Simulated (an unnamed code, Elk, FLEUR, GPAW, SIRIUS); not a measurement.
**MgSe: energy against volume and a worked fit**

The structure is cubic, space group Fm-3m (No. 225). The conventional cell has a = 5.451 Å, b = 5.451 Å, c = 5.451 Å, α = 90.00°, β = 90.00°, γ = 90.00°. Around Se (site symmetry m-3m) lie 6 Mg at 2.73 Å. Around Mg (site symmetry m-3m) lie 6 Se at 2.73 Å.

The cell was scaled at fixed shape and fractions and run with GPAW, PAW data sets generated for this functional, cutoff 800 eV; PBEsol, k mesh 8 × 8 × 8 on the cell of 2 atoms, fermi-dirac occupations of 0.05 eV, no spin polarisation, no spin-orbit coupling. Energies are those that the program minimises, any entropy of the smearing included.

```tsv
V (Å³/atom)	energy over the lowest row (meV/atom)
19.0312	16.530
19.4361	7.103
19.8410	1.726
20.2460	0.000
20.6509	?
21.0558	6.121
21.4607	13.355
```

Q: Fit the third-order Birch-Murnaghan form, give V0, B0 and B′, and predict the energy left open.

A: With y = (V0/V)^(2/3), E = E0 + (9 V0 B0/16) [(y - 1)³ B′ + (y - 1)² (6 - 4y)]. Least squares through the rows shown give V0 = 20.2484 Å³/atom, E0 = 0.001 meV, B0 = 65.12 GPa (1 eV/Å³ = 160.218 GPa) and B′ = 4.12, with a largest miss of 0.002 meV. At V = 20.6509 the form with these constants gives 1.573 meV; the run gave 1.573 meV an atom. Other set-ups at this level, from all their volumes (Å³/atom, GPa): Elk, all-electron APW+lo, large basis: V0 20.230, B0 64.8; FLEUR, all-electron, FLAPW: V0 20.229, B0 64.79; the unnamed code, all-electron LAPW, scalar-relativistic: V0 20.228, B0 64.79; SIRIUS, all-electron FP-LAPW, apw+lo standard: V0 20.227, B0 65.05.

The energy curve is that of a fairly soft ionic solid. Compression to 19.0312 Å³/atom costs 16.530 meV/atom, while an almost equal expansion to 21.4607 costs only 13.355. This asymmetry, expressed by the positive B′, arises because closed-shell repulsion between Mg and Se ions steepens rapidly at short distance, whereas the Coulomb attraction varies more gently. The large, diffuse selenide ion keeps the ions well apart and so lowers the bulk modulus relative to that of the oxide with the same structure.

Recovering the omitted energy confirms that the curve is smooth and the fit sound near the minimum, but as an interpolation it is a weak test of B′ under strong compression. The all-electron results support both the volume and the stiffness. GPAW gives the largest V0 and also the largest B0, the reverse of the usual link between larger volume and softer lattice, so the residual differences are probably numerical. The curve doesn't establish whether rocksalt is favoured over the tetrahedrally coordinated polymorphs.

Wall time of the runs with 2 atoms in the input: PBEsol equation of state in the unnamed code, 19 s on one thread. They ran on various Arm Neoverse and Intel Xeon processors. The hosts were shared with other jobs. The unnamed code was a development build.
